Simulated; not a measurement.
Is this CoCl$_{2}$ result the lowest state?

The cell (6 atoms) is CoCl$_{2}$ as a measured crystal structure (space group R-3m, primitive cell doubled). Sizeable forces remain on the atoms, so the positions aren't those of the computed minimum. Source: COD entry 9014719; the sample's temperature and pressure aren't taken into account, and it need not be the stable phase.

Theory: DFT, HSE06, PAW, plane waves, scalar-relativistic.

```yaml
crystal:
  lattice:
    - [3.55300075, 2.05132594, 11.57266]
    - [-1.77650038, 1.02566297, 5.78633]
    - [0.0, -2.05132594, 5.78633]
  atoms:
    - { symbol: Co, position: [0.0, 0.0, 0.0], spin: 3.0 }
    - { symbol: Co, position: [0.5, 0.0, 0.0], spin: -3.0 }
    - { symbol: Cl, position: [0.29456667, 0.58913333, 0.58913333] }
    - { symbol: Cl, position: [0.79456667, 0.58913333, 0.58913333] }
    - { symbol: Cl, position: [0.20543333, 0.41086667, 0.41086667] }
    - { symbol: Cl, position: [0.70543333, 0.41086667, 0.41086667] }
magnetization:
  spin_polarized: true
hamiltonian:
  xc: hse06
  pseudopotentials: { kind: paw }
basis:
  ecutwfc: 420
kpoints:
  mp_grid: { grid: [2, 4, 4] }
scf:
  occupations: { method: gaussian, width: 0.02 }
  lower_state_search: "off"
output:
  forces: true
  stress: true
  write_density: true
  write_potential: true
  elf: true
  volumetric_format: npy
```

Command:
```sh
dft run input.yaml --threads 4 --pin off --max-ram 10240MiB --backend cpu --events-out ev --progress --plain --runs-dir out
```

Time: 2.5 min on 4 threads of Arm Neoverse V2, on a shared host, peak memory 1.8 GiB.

The end of the output:

```
SCF 6 converged in 2 iterations: F = -14576.022899 eV  dr2 = 1.08e-11
  Residual-converged pass: ⟨swp⟩=2.4  Hψ=2000  notcnv=0  max |occ|·‖R‖ = 2.7e-7 eV (tolerance 2.7e-7 eV)  dr2=1.05e-11  dr2_m=5.79e-12  dr2_onsite=1.08e-11  max |Δocc| = 0.0e0
hybrid outer 5: dexx = +1.286e-11 eV, tail = 8.04e-10 eV, Δε = 4.46e-6 eV (about 1.41e-4 eV left of the loop's levels), ΔF = 8.82e-6 eV/Å (tail 1.31e-4)
this state was not tested for a lower state beside it, because the functional holds exact exchange (a hybrid, or Hartree-Fock), whose exchange loop this test does not read (fock_operator); [...]
hybrid SCF converged: 5 outer / 59 inner (+20 warm-up), last move |dexx| = 1.29e-11 eV, tail = 8.04e-10 eV
Magnetization: 0.0000 μB (31.0000 up, 31.0000 down)
Absolute magnetization: 5.8792 μB (∫|ρ↑−ρ↓|, with the PAW one-centre terms)
Spin contamination: 3.0078 ħ² per cell (⟨S²⟩ above its minimum at these occupations)
Per-site moments (μB) at R_I (Å): [(2.6861, 1.0120), (-2.6861, 1.0120), (-0.0362, 1.0120), (0.0362, 1.0120), (0.0362, 1.0120), (-0.0362, 1.0120)]
Free energy (F): -14576.022899 eV
Frozen-core exchange: fock
Harris-Foulkes:  -14576.022899 eV  (|F-HF|=3.64e-12)
Internal energy: -14576.022899 eV  (E = F + TS)
E sigma→0 (E₀):  -14576.022899 eV
Fermi energy:    5.666562 eV
--- Forces (eV/Å), atoms counted from 1 ---
  atom   1  Co     0.00000000     0.00000000     0.00000000
  atom   2  Co    -0.00000000     0.00000000     0.00000000
  atom   3  Cl     0.00260408     0.00150347     0.57219533
  atom   4  Cl     0.00260490     0.00150394     0.57219536
  atom   5  Cl    -0.00260490    -0.00150394    -0.57219536
  atom   6  Cl    -0.00260408    -0.00150347    -0.57219533
--- Stress (GPa, compression-positive) ---
        0.510602       0.063059      -0.010243
        0.063059       0.437788      -0.005914
       -0.010247      -0.005916       3.319094
  P = ⅓ Tr σ = 1.4225 GPa (14.225 kbar)
  guard bands above this table: 4 of the run's 41 bands. The solve was not asked for them (output.publish_guard_bands: true or output.eigenvalues: true publishes all)
```

The mesh is coarse, so energy differences (and at times their sign) aren't converged.

Pressures are approximate, as the exchange loop's threshold is loose for stress.

Site moments are taken inside atomic spheres and don't add up to the total.

Q: Has the SCF ended in the lowest solution? If not, by how much is it too high?

A: No, on this mesh. A state 1.8 meV/atom (0.011 eV per cell) lower exists in this cell: ferromagnetic, site moments Co1 2.69, Co2 2.69 μB, total 6.00 μB per cell, a gap of 4.00 eV on the k-mesh. It was reached from: parallel moments, default search level [Co1 3.00, Co2 3.00 μB]; the moments in brackets, symmetry off, plain SCF [Co1 3.00, Co2 3.00 μB]. States within about 5 meV/atom are too close for this mesh, smearing and search to settle their order. This multiple of the primitive cell fits some opposed orders; other multiples fit others. Orders that need a larger cell or non-collinear spins weren't tried.
